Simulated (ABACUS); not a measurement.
Crystal: SiRu.

```
Ru Si
1.0
     2.91612    0.00000    0.00000
     0.00000    2.91612    0.00000
     0.00000    0.00000    2.91612
Ru Si
1 1
Direct
  0.00000 0.00000 0.00000
  0.50000 0.50000 0.50000
```

The cell comes from a database or a generator and needn't be the stable form of this composition.

Below is the output of ABACUS 3.10.1 for this cell. Logs are shortened: lines on timing, memory, paths and dates and some standing lists are left out, and cuts for length are marked.

```text
ABACUS v3.10.1

               Atomic-orbital Based Ab-initio Computation at UStc

 ------------------------------------------------------------------------------------

 READING GENERAL INFORMATION
                           global_out_dir = OUT.SiRu/
                           global_in_card = INPUT
                               pseudo_dir = ./
                              orbital_dir = ./
                                    DSIZE = 8
                                    GSIZE = 1

 READING UNITCELL INFORMATION
                                    ntype = 2
                  lattice constant (Bohr) = 1.88973
              lattice constant (Angstrom) = 1

 READING ATOM TYPE 1
                               atom label = Ru
                      L=0, number of zeta = 3
                      L=1, number of zeta = 2
                      L=2, number of zeta = 2
                      L=3, number of zeta = 1
             number of atom for this type = 1

 READING ATOM TYPE 2
                               atom label = Si
                      L=0, number of zeta = 2
                      L=1, number of zeta = 2
                      L=2, number of zeta = 1
             number of atom for this type = 1

                        TOTAL ATOM NUMBER = 2
DIRECT COORDINATES
    atom                   x                   y                   z     mag                  vx                  vy                  vz
taud_Ru1            0.0000000000        0.0000000000        0.0000000000  0.0000        0.0000000000        0.0000000000        0.0000000000
taud_Si1            0.5000000000        0.5000000000        0.5000000000  0.0000        0.0000000000        0.0000000000        0.0000000000

                          Volume (Bohr^3) = 167.346
                             Volume (A^3) = 24.798

 Lattice vectors: (Cartesian coordinate: in unit of a_0)
             +2.91612                  +0                  +0
                   +0            +2.91612                  +0
                   +0                  +0            +2.91612
[... 300 lines left out ...]
 E_KS(sigma->0) -196.6033597674      -2674.9259387800
 E_Harris       -196.6038088450      -2674.9320487953
 E_band         -4.6091529466        -62.7107430275
 E_one_elec     -55.5814058870       -756.2238229133
 E_Hartree      40.2139193252        547.1384417348
 E_xc           -22.5629287804       -306.9843949813
 E_Ewald        -158.6725012217      -2158.8501325266
 E_entropy(-TS) -0.0008864071        -0.0120601873
 E_descf        0.0000000000         0.0000000000
 E_exx          0.0000000000         0.0000000000
 E_Fermi        1.4763411713         20.0866521216
----------------------------------------------------------

 charge density convergence is achieved
 final etot is -2674.9319689 eV
 EFERMI = 20.086652122 eV

 STATE ENERGY(eV) AND OCCUPATIONS    NSPIN == 1
 1/10 kpoint (Cartesian) = 0.0000 0.0000 0.0000 (350 pws)
       1       -53.1925      0.0312500
       2       -23.1052      0.0312500
       3       -23.1052      0.0312500
       4       -23.1052      0.0312500
       5        6.69155      0.0312500
       6        14.6838      0.0312500
       7        14.6838      0.0312500
       8        18.8929      0.0312500
       9        18.8929      0.0312500
      10        18.8929      0.0312500
      11        22.6033    4.32056e-24
      12        22.6033    4.32056e-24
      13        22.6033    4.32056e-24
      14        29.2566    7.00559e-82
[... 66 lines left out ...]
       1       -53.1484      0.0937500
       2       -23.3465      0.0937500
       3       -23.3465      0.0937500
       4       -23.0551      0.0937500
       5        10.4182      0.0937500
       6        15.2670      0.0937500
       7        15.6553      0.0937500
       8        15.6553      0.0937500
       9        17.3091      0.0937500
      10        17.3091      0.0937500
      11        20.4638    4.96716e-05
      12        23.1264    3.70846e-28
      13        24.2858    3.15046e-38
      14        25.9492    1.12443e-52

[... levels at 4 further k points ...]

 correction force for each atom along direction 1 is -6.78476e-15
 correction force for each atom along direction 2 is -3.46694e-15
 correction force for each atom along direction 3 is -1.08602e-14
------------------------------------------------------------------------------------------
 TOTAL-FORCE (eV/Angstrom)
------------------------------------------------------------------------------------------
                       Ru1         0.0000000000         0.0000000000         0.0000000000
                       Si1         0.0000000000         0.0000000000         0.0000000000
------------------------------------------------------------------------------------------

----------------------------------------------------------------
 TOTAL-STRESS (KBAR)
----------------------------------------------------------------
       109.9876472890        -0.0000000000        -0.0000000000
        -0.0000000000       109.9876472890         0.0000000000
        -0.0000000000         0.0000000000       109.9876472890
----------------------------------------------------------------
 TOTAL-PRESSURE: 109.987647 KBAR

 --------------------------------------------
 !FINAL_ETOT_IS -2674.9319688736786702 eV
 --------------------------------------------
```

Q: Write the input and the command behind it.

A: Single point with PBE, no spin polarisation. The files as run (others can give the same):

INPUT
```
INPUT_PARAMETERS
suffix              SiRu
calculation         scf
basis_type          lcao
pseudo_dir          ./
orbital_dir         ./
symmetry            1
dft_functional      pbe
ecutwfc             100
pseudo_rcut         7
nspin               1
nbands              14
ks_solver           genelpa
smearing_method     fd
smearing_sigma      0.00367493
scf_thr             1e-07
scf_nmax            100
mixing_type         broyden
mixing_beta         0.7
cal_force           1
cal_stress          1
out_mul             1
```

STRU
```
ATOMIC_SPECIES
Ru 101.0700 Ru_ONCV_PBE-1.2.upf
Si 28.0850 Si_ONCV_PBE-1.2.upf

NUMERICAL_ORBITAL
Ru_confined-atom_7au_3s2p2d1f.orb
Si_confined-atom_7au_2s2p1d.orb

LATTICE_CONSTANT
1.8897261246

LATTICE_VECTORS
2.9161240700 0.0000000000 0.0000000000
0.0000000000 2.9161240700 0.0000000000
0.0000000000 0.0000000000 2.9161240700

ATOMIC_POSITIONS
Direct

Ru
0.0
1
0.0000000000 0.0000000000 0.0000000000 1 1 1

Si
0.0
1
0.5000000000 0.5000000000 0.5000000000 1 1 1
```

KPT
```
K_POINTS
0
Gamma
4 4 4 0 0 0
```

Potentials or basis: SG15 ONCV 1.2 PBE, DZP LCAO (the cutoffs set its grid).
The run is started by
```console
$ OMP_NUM_THREADS=1 mpirun -np 8 abacus > log
```

Caveat: the k mesh is coarse (spacing up to 0.54 Å⁻¹), so the values aren't converged; the atomic orbitals were generated for these runs and aren't a published set; the basis of atomic orbitals isn't converged, which shifts pressures, moduli and gaps.

Cost: the PBE single point behind this (2 atoms in its input) took 5.3 s (wall time) on 8 MPI ranks of AMD EPYC 7R43 (Zen 3). The host was shared with other jobs, which can slow a run.
